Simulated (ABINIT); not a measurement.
# AlAs (F-43m) in ABINIT: settings compared, part 2 of 2

ABINIT 10.8.3 (patched build). The steps go on from the part before.

## (4) Single point, PBEsol (cell relaxed)

Input file run.abi:

```
# Pseudopotentials
pp_dirpath "./"
pseudos "As.upf, Al.upf"

# Structure
acell 4.0125765096 4.0125765096 4.0125765096 Angstrom
rprim
     0.0000000000     0.7071067812     0.7071067812
     0.7071067812     0.0000000000     0.7071067812
     0.7071067812     0.7071067812     0.0000000000
ntypat 2
znucl 33 13
natom 2
typat 1 2
xred
     0.7500000000     0.7500000000     0.7500000000
     0.0000000000     0.0000000000     0.0000000000
chkprim 0
chksymtnons 0
tolsym 1.0e-6

# Plane-wave basis
ecut 42.0

# k points
kptopt 1
ngkpt 6 6 6
nshiftk 1
shiftk 0.0 0.0 0.0

# Exchange and correlation
ixc -116133

# Bands and occupations
nband 13
occopt 3
tsmear 0.00183747

# SCF cycle
nstep 100
tolvrs 1.0e-10

# Output
iomode 3
prtwf 0
prtden 0
prteig 0
prtebands 0
enunit 1
prtvol 2
```

Potentials or basis: PseudoDojo NC SR PBEsol v0.4.1 standard.

The run is started by

```
$ abinit run.abi > log 2>&1
```

run.abo:

```text
.Version 10.8.3 of ABINIT
 Symmetries : space group F-4 3 m (#216); Bravais cF (face-center cubic)
================================================================================
 Values of the parameters that define the memory need of the present run
     intxc =       0    ionmov =       0      iscf =       7    lmnmax =       6
     lnmax =       6     mgfft =      48  mpssoang =       3    mqgrid =    3001
     natom =       2  nloc_mem =       1    nspden =       1   nspinor =       1
    nsppol =       1      nsym =      24    n1xccc =    2501    ntypat =       2
    occopt =       3   xclevel =       2
       mpw =        4023          nfft =      110592          nkpt =          16
================================================================================
================================================================================

--------------------------------------------------------------------------------
------------- Echo of variables that govern the present computation ------------
--------------------------------------------------------------------------------
 -outvars: echo values of preprocessed input variables --------
            acell      7.5826706624E+00  7.5826706624E+00  7.5826706624E+00 Bohr
              amu      7.49215900E+01  2.69815390E+01
          chkprim           0
      chksymtnons           0
             ecut      4.20000000E+01 Hartree
           enunit           1
              ixc     -116133
         kptrlatt        6    0    0      0    6    0      0    0    6
          kptrlen      4.54960240E+01
            natom           2
            nband          13
            ngfft          48      48      48
             nkpt          16
            nstep         100
             nsym          24
           ntypat           2
           occopt           3
           prtden           0
        prtebands           0
           prteig           0
           prtvol           2
            prtwf           0
            rprim      0.0000000000E+00  7.0710678120E-01  7.0710678120E-01
                       7.0710678120E-01  0.0000000000E+00  7.0710678120E-01
                       7.0710678120E-01  7.0710678120E-01  0.0000000000E+00
          spgroup         216
           tolsym      1.00000000E-06
           tolvrs      1.00000000E-10
           tsmear      1.83747000E-03 Hartree
            typat      1  2
           xangst      4.2559800900E+00  4.2559800900E+00  4.2559800900E+00
[... 215 lines left out ...]
 -30.73630  -30.73536  -30.73509  -30.72502  -30.72451   -6.31607   -1.31117    0.19550
   2.19633    6.23658    9.96836   10.97013   11.24422
 kpt#  13, nband= 13, wtk=  0.01389, kpt=  0.5000  0.5000  0.0000 (reduced coord)
 -30.73725  -30.73464  -30.73464  -30.72547  -30.72407   -6.18183   -1.68597    1.55882
   1.55882    5.06141    5.95190   13.93314   13.93314
 kpt#  14, nband= 13, wtk=  0.11111, kpt=  0.5000  0.3333  0.1667 (reduced coord)
 -30.73650  -30.73548  -30.73513  -30.72510  -30.72446   -6.67019   -0.90734    1.00297
   2.07919    7.31388    8.20073    8.80339   11.57703
 kpt#  15, nband= 13, wtk=  0.11111, kpt= -0.3333  0.3333  0.1667 (reduced coord)
 -30.73613  -30.73571  -30.73490  -30.72502  -30.72450   -6.31566   -1.38158    0.54806
   1.69803    7.58018    8.23077   10.35705   11.05601
 kpt#  16, nband= 13, wtk=  0.05556, kpt= -0.3333  0.5000  0.1667 (reduced coord)
 -30.73663  -30.73527  -30.73464  -30.72523  -30.72430   -6.15810   -1.44600    0.78805
   1.03157    6.80664    7.77662   10.75574   11.47927
 Total charge density [el/Bohr^3]
)     Maximum=    2.4049E+00  at reduced coord.    0.7292    0.7292    0.8542
)Next maximum=    2.4049E+00  at reduced coord.    0.6875    0.7292    0.8542
)     Minimum=    1.3368E-04  at reduced coord.    0.7500    0.7500    0.7500
)Next minimum=    1.6408E-03  at reduced coord.    0.0000    0.0000    0.0000
   Integrated=    1.8000E+01

--- !EnergyTerms
iteration_state     : {dtset: 1, }
comment             : Components of total free energy in Hartree
kinetic             :  7.69424330457194E+01
hartree             :  3.75147172583337E+01
xc                  : -2.45940389624006E+01
Ewald energy        : -5.33888323451592E+01
psp_core            :  1.72107181976883E+00
local_psp           : -9.47382178553941E+01
non_local_psp       : -5.17417274789375E+01
internal            : -1.08284594518069E+02
'-kT*entropy'       : -2.41508976062094E-09
total_energy        : -1.08284594520485E+02
total_energy_eV     : -2.94657392598634E+03
band_energy         : -1.15694237078455E+01
...

 Cartesian components of stress tensor (hartree/bohr^3)
  sigma(1 1)=  5.32316455E-08  sigma(3 2)=  0.00000000E+00
  sigma(2 2)=  5.32316455E-08  sigma(3 1)=  0.00000000E+00
  sigma(3 3)=  5.32316455E-08  sigma(2 1)=  0.00000000E+00

-Cartesian components of stress tensor (GPa)         [Pressure= -1.5661E-03 GPa]
- sigma(1 1)=  1.56612908E-03  sigma(3 2)=  0.00000000E+00
- sigma(2 2)=  1.56612908E-03  sigma(3 1)=  0.00000000E+00
- sigma(3 3)=  1.56612908E-03  sigma(2 1)=  0.00000000E+00

== END DATASET(S) ==============================================================
================================================================================

 -outvars: echo values of variables after computation  --------
            acell      7.5826706624E+00  7.5826706624E+00  7.5826706624E+00 Bohr
           etotal     -1.0828459452E+02
            fcart     -0.0000000000E+00 -0.0000000000E+00 -0.0000000000E+00
                      -0.0000000000E+00 -0.0000000000E+00 -0.0000000000E+00
            rprim      0.0000000000E+00  7.0710678120E-01  7.0710678120E-01
                       7.0710678120E-01  0.0000000000E+00  7.0710678120E-01
                       7.0710678120E-01  7.0710678120E-01  0.0000000000E+00
           strten      5.3231645510E-08  5.3231645510E-08  5.3231645512E-08
                       0.0000000000E+00  0.0000000000E+00  0.0000000000E+00
           xangst      4.2559800900E+00  4.2559800900E+00  4.2559800900E+00
                       0.0000000000E+00  0.0000000000E+00  0.0000000000E+00
             xred      7.5000000000E-01  7.5000000000E-01  7.5000000000E-01
                       0.0000000000E+00  0.0000000000E+00  0.0000000000E+00
 Calculation completed.
```

Results:

| Property | Result |
| --- | --- |
| Free energy | -2946.5739 eV |
| Pressure | 0.0 GPa |
| Band gap on the k mesh | 1.33 eV, indirect (least direct gap 1.89 eV) |
| Valence electrons inside the program's atomic spheres | As 12.43; Al 0.88 |

A k mesh can miss the band edges.

## (5) Single point, PBE

Input file run.abi:

```
# Pseudopotentials
pp_dirpath "./"
pseudos "As.GGA_PBE-JTH.xml, Al.GGA_PBE-JTH.xml"

# Structure
acell 3*1.0 Angstrom
rprim
     0.0000000000     2.8304000000     2.8304000000
     2.8304000000     0.0000000000     2.8304000000
     2.8304000000     2.8304000000     0.0000000000
ntypat 2
znucl 33 13
natom 2
typat 1 2
xred
     0.7500000000     0.7500000000     0.7500000000
     0.0000000000     0.0000000000     0.0000000000

# Plane-wave basis
ecut 13.0
pawecutdg 26.0

# k points
kptopt 1
ngkpt 6 6 6
nshiftk 1
shiftk 0.0 0.0 0.0

# Exchange and correlation
ixc 11

# Bands and occupations
nband 13
occopt 3
tsmear 0.05 eV

# SCF cycle
nstep 100
tolvrs 1.0e-9

# Output
iomode 3
prtwf 0
prtden 0
prteig 0
prtebands 0
enunit 1
```

Potentials or basis: JTH PAW PBE v2.0.

The run is started by

```
$ abinit run.abi > log 2>&1
```

run.abo:

```text
.Version 10.8.3 of ABINIT
 Symmetries : space group F-4 3 m (#216); Bravais cF (face-center cubic)
================================================================================
 Values of the parameters that define the memory need of the present run
     intxc =       0    ionmov =       0      iscf =      17    lmnmax =      18
     lnmax =       6     mgfft =      27  mpssoang =       3    mqgrid =    3001
     natom =       2  nloc_mem =       2    nspden =       1   nspinor =       1
    nsppol =       1      nsym =      24    n1xccc =       1    ntypat =       2
    occopt =       3   xclevel =       2
       mpw =         693          nfft =       19683          nkpt =          16
 PAW method is used; the additional fine FFT grid is defined by:
   mgfftf=        36    nfftf =     46656
================================================================================
================================================================================

--------------------------------------------------------------------------------
------------- Echo of variables that govern the present computation ------------
--------------------------------------------------------------------------------
 -outvars: echo values of preprocessed input variables --------
            acell      1.8897261259E+00  1.8897261259E+00  1.8897261259E+00 Bohr
              amu      7.49215900E+01  2.69815390E+01
             ecut      1.30000000E+01 Hartree
           enunit           1
              ixc          11
         kptrlatt        6    0    0      0    6    0      0    0    6
          kptrlen      4.53850618E+01
            natom           2
            nband          13
            ngfft          27      27      27
          ngfftdg          36      36      36
             nkpt          16
            nstep         100
             nsym          24
           ntypat           2
           occopt           3
        pawecutdg      2.60000000E+01 Hartree
         pawxcdev           0
           prtden           0
        prtebands           0
           prteig           0
            prtwf           0
            rprim      0.0000000000E+00  2.8304000000E+00  2.8304000000E+00
                       2.8304000000E+00  0.0000000000E+00  2.8304000000E+00
                       2.8304000000E+00  2.8304000000E+00  0.0000000000E+00
          spgroup         216
           tolvrs      1.00000000E-09
           tsmear      1.83746611E-03 Hartree
            typat      1  2
           useylm           1
           xangst      4.2456000000E+00  4.2456000000E+00  4.2456000000E+00
                       0.0000000000E+00  0.0000000000E+00  0.0000000000E+00
            xcart      8.0230212402E+00  8.0230212402E+00  8.0230212402E+00
                       0.0000000000E+00  0.0000000000E+00  0.0000000000E+00
             xred      7.5000000000E-01  7.5000000000E-01  7.5000000000E-01
                       0.0000000000E+00  0.0000000000E+00  0.0000000000E+00
            znucl       33.00000   13.00000

================================================================================

 chkinp: Checking input parameters for consistency.

================================================================================
== DATASET  1 ==================================================================

--- !DatasetInfo
iteration_state: {dtset: 1, }
dimensions: {natom: 2, nkpt: 16, mband: 13, nsppol: 1, nspinor: 1, nspden: 1, mpw: 693, }
cutoff_energies: {ecut:  13.0, pawecutdg:  26.0, }
electrons: {nelect:   1.80000000E+01, charge:   0.00000000E+00, occopt:   3.00000000E+00, tsmear:   1.83746611E-03, }
meta: {optdriver: 0, ionmov: 0, optcell: 0, iscf: 17, paral_kgb: 0, }
...

 Exchange-correlation functional for the present dataset will be:
  GGA: Perdew-Burke-Ernzerhof functional - ixc=11
  J.P.Perdew, K.Burke, M.Ernzerhof, PRL 77, 3865 (1996)

 Real(R)+Recip(G) space primitive vectors, cartesian coordinates (Bohr,Bohr^-1):
 R(1)=  0.0000000  5.3486808  5.3486808  G(1)= -0.0934810  0.0934810  0.0934810
[... 81 lines left out ...]
xred      :
- [  7.5000E-01,   7.5000E-01,   7.5000E-01, As]
- [  0.0000E+00,   0.0000E+00,   0.0000E+00, Al]
cartesian_forces: # hartree/bohr
- [  3.14638940E-30,   3.14638940E-30,  -9.43916819E-30, ]
- [ -3.14638940E-30,  -3.14638940E-30,   9.43916819E-30, ]
force_length_stats: {min:   1.04353931E-29, max:   1.04353931E-29, mean:   1.04353931E-29, }
...

 Integrated electronic density in atomic spheres:
 ------------------------------------------------
 Atom  Sphere_radius  Integrated_density
    1        2.10392         12.78362111
    2        1.90363          0.74818631

================================================================================

 ----iterations are completed or convergence reached----

 Mean square residual over all n,k,spin=   14.218E-10; max=  21.427E-08
 reduced coordinates (array xred) for    2 atoms
       0.750000000000      0.750000000000      0.750000000000
       0.000000000000      0.000000000000      0.000000000000
 rms dE/dt=  4.7600E-29; max dE/dt=  6.7316E-29; dE/dt below (all hartree)
    1       0.000000000000      0.000000000000     -0.000000000000
    2       0.000000000000      0.000000000000      0.000000000000

 cartesian coordinates (angstrom) at end:
    1      4.24560000000000     4.24560000000000     4.24560000000000
    2      0.00000000000000     0.00000000000000     0.00000000000000

 cartesian forces (hartree/bohr) at end:
    1      0.00000000000000     0.00000000000000    -0.00000000000000
    2     -0.00000000000000    -0.00000000000000     0.00000000000000
 frms,max,avg= 6.0248770E-30 9.4391682E-30   0.000E+00  0.000E+00  0.000E+00 h/b

 cartesian forces (eV/Angstrom) at end:
    1      0.00000000000000     0.00000000000000    -0.00000000000000
    2     -0.00000000000000    -0.00000000000000     0.00000000000000
 frms,max,avg= 3.0981163E-28 4.8538154E-28   0.000E+00  0.000E+00  0.000E+00 e/A
 length scales=  1.889726125908  1.889726125908  1.889726125908 bohr
              =  1.000000000000  1.000000000000  1.000000000000 angstroms
 Fermi (or HOMO) energy (eV) =   5.35282   Average Vxc (eV)=  -8.84690
 Eigenvalues (   eV  ) for nkpt=  16  k points:
 kpt#   1, nband= 13, wtk=  0.00463, kpt=  0.0000  0.0000  0.0000 (reduced coord)
 -29.74018  -29.74018  -29.74018  -29.73120  -29.73120   -7.23976    4.63370    4.63370
   4.63370    6.67282    8.92221    8.92221    8.92221
 prteigrs : prtvol=0 or 1, do not print more k-points.

--- !EnergyTerms
iteration_state     : {dtset: 1, }
comment             : Components of total free energy in Hartree
kinetic             :  4.78611147977549E+00
hartree             :  4.03224373450278E+01
xc                  : -3.21661445941170E+00
Ewald energy        : -5.35193629854688E+01
psp_core            :  1.16356958723094E+00
local_psp           : -1.04402162975378E+02
PAW spherical_terms : -1.14348756788142E+00
internal            : -1.16009509576106E+02
'-kT*entropy'       : -9.23325344054294E-10
total_energy        : -1.16009509577029E+02
total_energy_eV     : -3.15677957330737E+03
...

--- !EnergyTermsDC
iteration_state     : {dtset: 1, }
comment             : '"Double-counting" decomposition of free energy'
band_energy         : -1.09379238414657E+01
Ewald energy        : -5.35193629854688E+01
psp_core            :  1.16356958723094E+00
xc_dc               : -3.96656230756929E+01
PAW spherical_terms : -1.30501670637747E+01
internal            : -1.16009507379171E+02
'-kT*entropy'       : -9.23325344054294E-10
total_energy_dc     : -1.16009507380094E+02
total_energy_dc_eV  : -3.15677951352573E+03
...

--- !EnergyTermsWithPAWCore
iteration_state     : {dtset: 1, }
comment             : 'Components of total free energy, including PAW core contributions'
Total energy        : -2.50383480242359E+03
Total energy DC     : -2.50383480022665E+03
Total energy (eV)   : -6.81328159048778E+04
Total energy DC (eV): -6.81328158450961E+04
...

 Cartesian components of stress tensor (hartree/bohr^3)
  sigma(1 1)= -8.67668753E-05  sigma(3 2)=  0.00000000E+00
  sigma(2 2)= -8.67668753E-05  sigma(3 1)=  0.00000000E+00
  sigma(3 3)= -8.67668753E-05  sigma(2 1)=  0.00000000E+00

-Cartesian components of stress tensor (GPa)         [Pressure=  2.5528E+00 GPa]
- sigma(1 1)= -2.55276961E+00  sigma(3 2)=  0.00000000E+00
- sigma(2 2)= -2.55276961E+00  sigma(3 1)=  0.00000000E+00
- sigma(3 3)= -2.55276961E+00  sigma(2 1)=  0.00000000E+00

== END DATASET(S) ==============================================================
================================================================================

 -outvars: echo values of variables after computation  --------
            acell      1.8897261259E+00  1.8897261259E+00  1.8897261259E+00 Bohr
           etotal     -1.1600950738E+02
            fcart      3.1463893976E-30  3.1463893976E-30 -9.4391681929E-30
                      -3.1463893976E-30 -3.1463893976E-30  9.4391681929E-30
            rprim      0.0000000000E+00  2.8304000000E+00  2.8304000000E+00
                       2.8304000000E+00  0.0000000000E+00  2.8304000000E+00
                       2.8304000000E+00  2.8304000000E+00  0.0000000000E+00
           strten     -8.6766875291E-05 -8.6766875291E-05 -8.6766875291E-05
                       0.0000000000E+00  0.0000000000E+00  0.0000000000E+00
           xangst      4.2456000000E+00  4.2456000000E+00  4.2456000000E+00
                       0.0000000000E+00  0.0000000000E+00  0.0000000000E+00
             xred      7.5000000000E-01  7.5000000000E-01  7.5000000000E-01
                       0.0000000000E+00  0.0000000000E+00  0.0000000000E+00
 Calculation completed.
```

Results:

- Free energy: -3156.7795 eV
- Pressure: 2.6 GPa
- Band gap on the k mesh: 1.44 eV, indirect (least direct gap 2.04 eV)
- Valence electrons inside the program's atomic spheres: As 12.78; Al 0.75

A k mesh can miss the band edges. As with any semilocal functional, this PBE gap is likely too small.

## (6) The runs side by side

```csv
task,level,potentials or basis,cell,cutoff (eV),cell freedom (optcell),optimiser (ionmov),cutoff smearing ecutsm (Ha),force stop (Ha/bohr),fine-grid cutoff,gap on the mesh (eV),pressure (GPa)
single point,PBEsol,PseudoDojo NC SR PBEsol v0.4.1 standard,as given,1034,-,-,-,-,-,1.32,-0.3
relaxation of cell and atoms,PBEsol,PseudoDojo NC SR PBEsol v0.4.1 standard,relaxed,1143,2,2,0.5,2e-05,-,1.33,0.0
single point,PBEsol,PseudoDojo NC SR PBEsol v0.4.1 standard,cell relaxed,1143,-,-,-,-,-,1.33,0.0
single point,PBE,JTH PAW PBE v2.0,as given,354,-,-,-,-,707.496 eV,1.44,2.6
```

Alike in all rows: no spin polarisation; k mesh 6 × 6 × 6; smearing fermi-dirac 0.05 eV.

Absolute energies hang on the potentials; compare differences alone.
